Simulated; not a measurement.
Wires are cut from relaxed bulk AlP (F-43m, 20.87 Å³/atom, gap on the mesh 1.63 eV); atoms and period are relaxed, and energies count from that bulk.

The calculation used DFT PBE, scalar-relativistic, plane waves, PAW.

Cutoff 420 eV, Gaussian smearing of 0.05 eV, energies at zero smearing, symmetry of each start kept, collinear spin where a moment is listed.

```json
{"start": "[110] wire, 16 host atoms a period", "atoms": "16", "k mesh": "1×1×9", "excess energy (eV per host atom)": "0.527", "line energy (eV/Å)": "2.165", "period (Å)": "3.897", "gap on the mesh (eV)": "0", "size of the moment (μB per cell)": "0.63"}
{"start": "[110] wire, 20 host atoms a period", "atoms": "20", "k mesh": "1×1×9", "excess energy (eV per host atom)": "0.480", "line energy (eV/Å)": "2.471", "period (Å)": "3.883", "gap on the mesh (eV)": "0", "size of the moment (μB per cell)": "0.87"}
```

Each run keeps its start's symmetry and one magnetic start, so lower states can exist.

Cost: 2 runs of about 110 core-minutes in all, on Arm Neoverse V2 (shared hosts).